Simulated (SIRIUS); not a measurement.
# AgAu (R-3m) in SIRIUS: reference runs, part 3 of 5

SIRIUS 7.12.0.

### Step 5. Equation of state, PBEsol, 17.06 Å³/atom (volume scaled by 0.98)

sirius.json reads:

```json
{
  "control": {
    "processing_unit": "cpu",
    "std_evp_solver_name": "lapack",
    "gen_evp_solver_name": "lapack",
    "verbosity": 2,
    "print_forces": false,
    "ortho_rf": true,
    "use_second_variation": true,
    "rmt_max": 3.0,
    "num_bands_to_print": 24,
    "save_wf": true
  },
  "parameters": {
    "electronic_structure_method": "full_potential_lapwlo",
    "xc_functionals": ["XC_GGA_X_PBE_SOL", "XC_GGA_C_PBE_SOL"],
    "core_relativity": "dirac",
    "valence_relativity": "iora",
    "num_fv_states": 37,
    "smearing": "fermi_dirac",
    "smearing_width": 0.0018374661,
    "pw_cutoff": 20,
    "gk_cutoff": 3.47,
    "lmax_apw": 11,
    "lmax_rho": 8,
    "lmax_pot": 8,
    "num_mag_dims": 0,
    "auto_rmt": 0,
    "ngridk": [11, 11, 11],
    "shiftk": [0, 0, 0],
    "num_dft_iter": 80,
    "energy_tol": 1e-07,
    "density_tol": 1e-05,
    "use_symmetry": true
  },
  "settings": {"tol_ne": 1e-10},
  "iterative_solver": {"type": "exact"},
  "mixer": {"type": "anderson", "beta": 0.5, "max_history": 8},
  "unit_cell": {
    "lattice_vectors": [
      [2.7359551273, 1.5796044292, 8.8796168011],
      [-2.7359551273, 1.5796044292, 8.8796168011],
      [0.0, -3.1592088585, 8.8796168011]
    ],
    "atom_types": ["Ag", "Au"],
    "atom_files": {"Ag": "Ag.json", "Au": "Au.json"},
    "atoms": {"Ag": [[0.0, 0.0, 0.0]], "Au": [[0.5, 0.5, 0.5]]}
  }
}
```

Ag.json reads:

```json
{
  "name": "silver",
  "symbol": "Ag",
  "number": 47,
  "mass": 107.8682,
  "rmin": 1e-06,
  "rmt": 2.54,
  "nrmt": 800,
  "rinf": 15.52,
  "core": "1s2s2p3s3p3d",
  "valence": [
    {"basis": [{"enu": 0.07, "dme": 0, "n": 0, "auto": 0}, {"enu": 0.07, "dme": 1, "n": 0, "auto": 0}]},
    {"l": 0, "n": 1, "basis": [{"enu": 0.17, "dme": 0, "n": 0, "auto": 0}]},
    {"l": 1, "n": 2, "basis": [{"enu": 0.17, "dme": 0, "n": 0, "auto": 0}]},
    {"l": 2, "n": 3, "basis": [{"enu": 0.1651, "dme": 0, "n": 0, "auto": 0}]},
    {"l": 3, "n": 4, "basis": [{"enu": 0.17, "dme": 0, "n": 0, "auto": 0}]}
  ],
  "lo": [
    {"l": 0, "basis": [{"enu": 0.17, "dme": 0, "n": 0, "auto": 0}, {"enu": 0.17, "dme": 1, "n": 0, "auto": 0}]},
    {
      "l": 0,
      "basis": [{"enu": -3.1397, "dme": 0, "n": 4, "auto": 1}, {"enu": -3.1397, "dme": 1, "n": 4, "auto": 1}]
    },
    {
      "l": 0,
      "basis": [{"enu": -3.1397, "dme": 1, "n": 4, "auto": 1}, {"enu": 0.17, "dme": 0, "n": 0, "auto": 0}]
    },
    {"l": 0, "basis": [{"enu": 0.17, "dme": 0, "n": 0, "auto": 0}, {"enu": 2.65, "dme": 0, "n": 0, "auto": 0}]},
    {"l": 1, "basis": [{"enu": 0.17, "dme": 0, "n": 0, "auto": 0}, {"enu": 0.17, "dme": 1, "n": 0, "auto": 0}]},
    {
      "l": 1,
      "basis": [{"enu": -1.8095, "dme": 0, "n": 4, "auto": 1}, {"enu": -1.8095, "dme": 1, "n": 4, "auto": 1}]
    },
    {
      "l": 1,
      "basis": [{"enu": -1.8095, "dme": 1, "n": 4, "auto": 1}, {"enu": 0.17, "dme": 0, "n": 0, "auto": 0}]
    },
    {"l": 1, "basis": [{"enu": 0.17, "dme": 0, "n": 0, "auto": 0}, {"enu": 3.022, "dme": 0, "n": 0, "auto": 0}]},
    {
      "l": 2,
      "basis": [{"enu": 0.1651, "dme": 0, "n": 0, "auto": 0}, {"enu": 0.1651, "dme": 1, "n": 0, "auto": 0}]
    },
    {
      "l": 2,
      "basis": [{"enu": 0.1651, "dme": 1, "n": 0, "auto": 0}, {"enu": 0.1651, "dme": 2, "n": 0, "auto": 0}]
    },
    {
      "l": 2,
      "basis": [{"enu": 0.1651, "dme": 0, "n": 0, "auto": 0}, {"enu": 2.5831, "dme": 0, "n": 0, "auto": 0}]
    },
    {"l": 3, "basis": [{"enu": 0.17, "dme": 0, "n": 0, "auto": 0}, {"enu": 0.17, "dme": 1, "n": 0, "auto": 0}]},
    {"l": 3, "basis": [{"enu": 0.17, "dme": 0, "n": 0, "auto": 0}, {"enu": 2.867, "dme": 0, "n": 0, "auto": 0}]}
  ],
  "free_atom": [... radial grid and density of the free atom, the start of the SCF ...]
}
```

Au.json reads:

```json
{
  "name": "gold",
  "symbol": "Au",
  "number": 79,
  "mass": 196.966569,
  "rmin": 1e-06,
  "rmt": 2.65,
  "nrmt": 800,
  "rinf": 13.44,
  "core": "1s2s2p3s3p3d4s4p4d",
  "valence": [
    {"basis": [{"enu": 0.07, "dme": 0, "n": 0, "auto": 0}, {"enu": 0.07, "dme": 1, "n": 0, "auto": 0}]},
    {"l": 0, "n": 1, "basis": [{"enu": 0.17, "dme": 0, "n": 0, "auto": 0}]},
    {"l": 1, "n": 2, "basis": [{"enu": 0.17, "dme": 0, "n": 0, "auto": 0}]},
    {"l": 2, "n": 3, "basis": [{"enu": 0.17, "dme": 0, "n": 0, "auto": 0}]},
    {"l": 3, "n": 4, "basis": [{"enu": 0.17, "dme": 0, "n": 0, "auto": 0}]},
    {"l": 4, "n": 5, "basis": [{"enu": 0.17, "dme": 0, "n": 0, "auto": 0}]}
  ],
  "lo": [
    {"l": 0, "basis": [{"enu": 0.17, "dme": 0, "n": 0, "auto": 0}, {"enu": 0.17, "dme": 1, "n": 0, "auto": 0}]},
    {
      "l": 0,
      "basis": [{"enu": -3.5844, "dme": 0, "n": 5, "auto": 1}, {"enu": -3.5844, "dme": 1, "n": 5, "auto": 1}]
    },
    {
      "l": 0,
      "basis": [{"enu": -3.5844, "dme": 1, "n": 5, "auto": 1}, {"enu": 0.17, "dme": 0, "n": 0, "auto": 0}]
    },
    {"l": 0, "basis": [{"enu": 0.17, "dme": 0, "n": 0, "auto": 0}, {"enu": 2.4484, "dme": 0, "n": 0, "auto": 0}]},
    {"l": 1, "basis": [{"enu": 0.17, "dme": 0, "n": 0, "auto": 0}, {"enu": 0.17, "dme": 1, "n": 0, "auto": 0}]},
    {
      "l": 1,
      "basis": [{"enu": -1.8079, "dme": 0, "n": 5, "auto": 1}, {"enu": -1.8079, "dme": 1, "n": 5, "auto": 1}]
    },
    {
      "l": 1,
      "basis": [{"enu": -1.8079, "dme": 1, "n": 5, "auto": 1}, {"enu": 0.17, "dme": 0, "n": 0, "auto": 0}]
    },
    {"l": 1, "basis": [{"enu": 0.17, "dme": 0, "n": 0, "auto": 0}, {"enu": 2.7901, "dme": 0, "n": 0, "auto": 0}]},
    {"l": 2, "basis": [{"enu": 0.17, "dme": 0, "n": 0, "auto": 0}, {"enu": 0.17, "dme": 1, "n": 0, "auto": 0}]},
    {"l": 2, "basis": [{"enu": 0.17, "dme": 1, "n": 0, "auto": 0}, {"enu": 0.17, "dme": 2, "n": 0, "auto": 0}]},
    {"l": 2, "basis": [{"enu": 0.17, "dme": 0, "n": 0, "auto": 0}, {"enu": 2.3914, "dme": 0, "n": 0, "auto": 0}]},
    {"l": 3, "basis": [{"enu": 0.17, "dme": 0, "n": 0, "auto": 0}, {"enu": 0.17, "dme": 1, "n": 0, "auto": 0}]},
    {
      "l": 3,
      "basis": [{"enu": -2.6191, "dme": 0, "n": 4, "auto": 1}, {"enu": -2.6191, "dme": 1, "n": 4, "auto": 1}]
    },
    {
      "l": 3,
      "basis": [{"enu": -2.6191, "dme": 1, "n": 4, "auto": 1}, {"enu": 0.17, "dme": 0, "n": 0, "auto": 0}]
    },
    {"l": 3, "basis": [{"enu": 0.17, "dme": 0, "n": 0, "auto": 0}, {"enu": 3.4737, "dme": 0, "n": 0, "auto": 0}]},
    {"l": 4, "basis": [{"enu": 0.17, "dme": 0, "n": 0, "auto": 0}, {"enu": 0.17, "dme": 1, "n": 0, "auto": 0}]},
    {"l": 4, "basis": [{"enu": 0.17, "dme": 0, "n": 0, "auto": 0}, {"enu": 2.9041, "dme": 0, "n": 0, "auto": 0}]}
  ],
  "free_atom": [... radial grid and density of the free atom, the start of the SCF ...]
}
```

sirius_start.json reads:

```json
{
  "control": {
    "processing_unit": "cpu",
    "std_evp_solver_name": "lapack",
    "gen_evp_solver_name": "lapack",
    "verbosity": 1,
    "print_forces": false,
    "ortho_rf": true,
    "use_second_variation": true,
    "rmt_max": 3.0,
    "num_bands_to_print": 24,
    "save_wf": false
  },
  "parameters": {
    "electronic_structure_method": "full_potential_lapwlo",
    "xc_functionals": ["XC_LDA_X", "XC_LDA_C_PW"],
    "core_relativity": "dirac",
    "valence_relativity": "iora",
    "num_fv_states": 37,
    "smearing": "fermi_dirac",
    "smearing_width": 0.0055123983,
    "pw_cutoff": 20,
    "gk_cutoff": 2.78,
    "lmax_apw": 11,
    "lmax_rho": 8,
    "lmax_pot": 8,
    "num_mag_dims": 0,
    "auto_rmt": 0,
    "ngridk": [4, 4, 4],
    "shiftk": [0, 0, 0],
    "num_dft_iter": 30,
    "energy_tol": 0.01,
    "density_tol": 0.05,
    "use_symmetry": true
  },
  "settings": {"tol_ne": 1e-10},
  "iterative_solver": {"type": "exact"},
  "mixer": {"type": "anderson", "beta": 0.5, "max_history": 8},
  "unit_cell": {
    "lattice_vectors": [
      [2.7359551273, 1.5796044292, 8.8796168011],
      [-2.7359551273, 1.5796044292, 8.8796168011],
      [0.0, -3.1592088585, 8.8796168011]
    ],
    "atom_types": ["Ag", "Au"],
    "atom_files": {"Ag": "Ag.json", "Au": "Au.json"},
    "atoms": {"Ag": [[0.0, 0.0, 0.0]], "Au": [[0.5, 0.5, 0.5]]}
  }
}
```

On the command line:

```console
$ OMP_NUM_THREADS=1 sirius.scf --input=sirius_start.json --output=start.json
$ OMP_NUM_THREADS=1 sirius.scf --input=sirius.json --output=output.json --task=1
```

Wall time 2.4 min (1 thread of Arm Neoverse V2, shared host); peak memory 0.83 GiB.

Results (log left out):

```yaml
Free_energy: -662800.2072 eV
Band_gap_on_the_k_mesh: none (metal or under the smearing width)
All_electrons_inside_the_program's_atomic_spheres: Au 77.89; Ag 45.86 (radii Ag 2.54, Au 2.65 bohr)
```

### Step 6. Equation of state, PBEsol, 17.76 Å³/atom (volume scaled by 1.02)

Edit sirius.json of step 5 so:

```diff
@@ -40,5 +40,5 @@
     "lattice_vectors": [
-      [2.7359551273, 1.5796044292, 8.8796168011],
-      [-2.7359551273, 1.5796044292, 8.8796168011],
-      [0.0, -3.1592088585, 8.8796168011]
+      [2.7726837399, 1.6008097035, 8.9988205125],
+      [-2.7726837399, 1.6008097035, 8.9988205125],
+      [0.0, -3.2016194072, 8.9988205125]
     ],
```

Ag.json reads:

```json
{
  "name": "silver",
  "symbol": "Ag",
  "number": 47,
  "mass": 107.8682,
  "rmin": 1e-06,
  "rmt": 2.54,
  "nrmt": 800,
  "rinf": 15.52,
  "core": "1s2s2p3s3p3d",
  "valence": [
    {"basis": [{"enu": 0.05, "dme": 0, "n": 0, "auto": 0}, {"enu": 0.05, "dme": 1, "n": 0, "auto": 0}]},
    {"l": 0, "n": 1, "basis": [{"enu": 0.15, "dme": 0, "n": 0, "auto": 0}]},
    {"l": 1, "n": 2, "basis": [{"enu": 0.15, "dme": 0, "n": 0, "auto": 0}]},
    {"l": 2, "n": 3, "basis": [{"enu": 0.1451, "dme": 0, "n": 0, "auto": 0}]},
    {"l": 3, "n": 4, "basis": [{"enu": 0.15, "dme": 0, "n": 0, "auto": 0}]}
  ],
  "lo": [
    {"l": 0, "basis": [{"enu": 0.15, "dme": 0, "n": 0, "auto": 0}, {"enu": 0.15, "dme": 1, "n": 0, "auto": 0}]},
    {
      "l": 0,
      "basis": [{"enu": -3.1597, "dme": 0, "n": 4, "auto": 1}, {"enu": -3.1597, "dme": 1, "n": 4, "auto": 1}]
    },
    {
      "l": 0,
      "basis": [{"enu": -3.1597, "dme": 1, "n": 4, "auto": 1}, {"enu": 0.15, "dme": 0, "n": 0, "auto": 0}]
    },
    {"l": 0, "basis": [{"enu": 0.15, "dme": 0, "n": 0, "auto": 0}, {"enu": 2.63, "dme": 0, "n": 0, "auto": 0}]},
    {"l": 1, "basis": [{"enu": 0.15, "dme": 0, "n": 0, "auto": 0}, {"enu": 0.15, "dme": 1, "n": 0, "auto": 0}]},
    {
      "l": 1,
      "basis": [{"enu": -1.8295, "dme": 0, "n": 4, "auto": 1}, {"enu": -1.8295, "dme": 1, "n": 4, "auto": 1}]
    },
    {
      "l": 1,
      "basis": [{"enu": -1.8295, "dme": 1, "n": 4, "auto": 1}, {"enu": 0.15, "dme": 0, "n": 0, "auto": 0}]
    },
    {"l": 1, "basis": [{"enu": 0.15, "dme": 0, "n": 0, "auto": 0}, {"enu": 3.002, "dme": 0, "n": 0, "auto": 0}]},
    {
      "l": 2,
      "basis": [{"enu": 0.1451, "dme": 0, "n": 0, "auto": 0}, {"enu": 0.1451, "dme": 1, "n": 0, "auto": 0}]
    },
    {
      "l": 2,
      "basis": [{"enu": 0.1451, "dme": 1, "n": 0, "auto": 0}, {"enu": 0.1451, "dme": 2, "n": 0, "auto": 0}]
    },
    {
      "l": 2,
      "basis": [{"enu": 0.1451, "dme": 0, "n": 0, "auto": 0}, {"enu": 2.5631, "dme": 0, "n": 0, "auto": 0}]
    },
    {"l": 3, "basis": [{"enu": 0.15, "dme": 0, "n": 0, "auto": 0}, {"enu": 0.15, "dme": 1, "n": 0, "auto": 0}]},
    {"l": 3, "basis": [{"enu": 0.15, "dme": 0, "n": 0, "auto": 0}, {"enu": 2.847, "dme": 0, "n": 0, "auto": 0}]}
  ],
  "free_atom": [... radial grid and density of the free atom, the start of the SCF ...]
}
```

Au.json reads:

```json
{
  "name": "gold",
  "symbol": "Au",
  "number": 79,
  "mass": 196.966569,
  "rmin": 1e-06,
  "rmt": 2.65,
  "nrmt": 800,
  "rinf": 13.44,
  "core": "1s2s2p3s3p3d4s4p4d",
  "valence": [
    {"basis": [{"enu": 0.05, "dme": 0, "n": 0, "auto": 0}, {"enu": 0.05, "dme": 1, "n": 0, "auto": 0}]},
    {"l": 0, "n": 1, "basis": [{"enu": 0.15, "dme": 0, "n": 0, "auto": 0}]},
    {"l": 1, "n": 2, "basis": [{"enu": 0.15, "dme": 0, "n": 0, "auto": 0}]},
    {"l": 2, "n": 3, "basis": [{"enu": 0.15, "dme": 0, "n": 0, "auto": 0}]},
    {"l": 3, "n": 4, "basis": [{"enu": 0.15, "dme": 0, "n": 0, "auto": 0}]},
    {"l": 4, "n": 5, "basis": [{"enu": 0.15, "dme": 0, "n": 0, "auto": 0}]}
  ],
  "lo": [
    {"l": 0, "basis": [{"enu": 0.15, "dme": 0, "n": 0, "auto": 0}, {"enu": 0.15, "dme": 1, "n": 0, "auto": 0}]},
    {
      "l": 0,
      "basis": [{"enu": -3.6044, "dme": 0, "n": 5, "auto": 1}, {"enu": -3.6044, "dme": 1, "n": 5, "auto": 1}]
    },
    {
      "l": 0,
      "basis": [{"enu": -3.6044, "dme": 1, "n": 5, "auto": 1}, {"enu": 0.15, "dme": 0, "n": 0, "auto": 0}]
    },
    {"l": 0, "basis": [{"enu": 0.15, "dme": 0, "n": 0, "auto": 0}, {"enu": 2.4284, "dme": 0, "n": 0, "auto": 0}]},
    {"l": 1, "basis": [{"enu": 0.15, "dme": 0, "n": 0, "auto": 0}, {"enu": 0.15, "dme": 1, "n": 0, "auto": 0}]},
    {
      "l": 1,
      "basis": [{"enu": -1.8279, "dme": 0, "n": 5, "auto": 1}, {"enu": -1.8279, "dme": 1, "n": 5, "auto": 1}]
    },
    {
      "l": 1,
      "basis": [{"enu": -1.8279, "dme": 1, "n": 5, "auto": 1}, {"enu": 0.15, "dme": 0, "n": 0, "auto": 0}]
    },
    {"l": 1, "basis": [{"enu": 0.15, "dme": 0, "n": 0, "auto": 0}, {"enu": 2.7701, "dme": 0, "n": 0, "auto": 0}]},
    {"l": 2, "basis": [{"enu": 0.15, "dme": 0, "n": 0, "auto": 0}, {"enu": 0.15, "dme": 1, "n": 0, "auto": 0}]},
    {"l": 2, "basis": [{"enu": 0.15, "dme": 1, "n": 0, "auto": 0}, {"enu": 0.15, "dme": 2, "n": 0, "auto": 0}]},
    {"l": 2, "basis": [{"enu": 0.15, "dme": 0, "n": 0, "auto": 0}, {"enu": 2.3714, "dme": 0, "n": 0, "auto": 0}]},
    {"l": 3, "basis": [{"enu": 0.15, "dme": 0, "n": 0, "auto": 0}, {"enu": 0.15, "dme": 1, "n": 0, "auto": 0}]},
    {
      "l": 3,
      "basis": [{"enu": -2.6391, "dme": 0, "n": 4, "auto": 1}, {"enu": -2.6391, "dme": 1, "n": 4, "auto": 1}]
    },
    {
      "l": 3,
      "basis": [{"enu": -2.6391, "dme": 1, "n": 4, "auto": 1}, {"enu": 0.15, "dme": 0, "n": 0, "auto": 0}]
    },
    {"l": 3, "basis": [{"enu": 0.15, "dme": 0, "n": 0, "auto": 0}, {"enu": 3.4537, "dme": 0, "n": 0, "auto": 0}]},
    {"l": 4, "basis": [{"enu": 0.15, "dme": 0, "n": 0, "auto": 0}, {"enu": 0.15, "dme": 1, "n": 0, "auto": 0}]},
    {"l": 4, "basis": [{"enu": 0.15, "dme": 0, "n": 0, "auto": 0}, {"enu": 2.8841, "dme": 0, "n": 0, "auto": 0}]}
  ],
  "free_atom": [... radial grid and density of the free atom, the start of the SCF ...]
}
```

Edit sirius_start.json of step 5 so:

```diff
@@ -40,5 +40,5 @@
     "lattice_vectors": [
-      [2.7359551273, 1.5796044292, 8.8796168011],
-      [-2.7359551273, 1.5796044292, 8.8796168011],
-      [0.0, -3.1592088585, 8.8796168011]
+      [2.7726837399, 1.6008097035, 8.9988205125],
+      [-2.7726837399, 1.6008097035, 8.9988205125],
+      [0.0, -3.2016194072, 8.9988205125]
     ],
```

Potentials or basis: all-electron FP-LAPW, apw+lo standard.

On the command line:

```console
$ OMP_NUM_THREADS=1 sirius.scf --input=sirius_start.json --output=start.json
$ OMP_NUM_THREADS=1 sirius.scf --input=sirius.json --output=output.json --task=1
```

It took 2.5 min on 1 thread of Arm Neoverse V2, shared host; peak memory 0.85 GiB.

It converged, with:

```
Free energy                                       : -662800.1652 eV
Band gap on the k mesh                            : none (metal or under the smearing width)
All electrons inside the program's atomic spheres : Au 77.83; Ag 45.81 (radii Ag 2.54, Au 2.65 bohr)
```

(Part 3 of 5 ends here.)
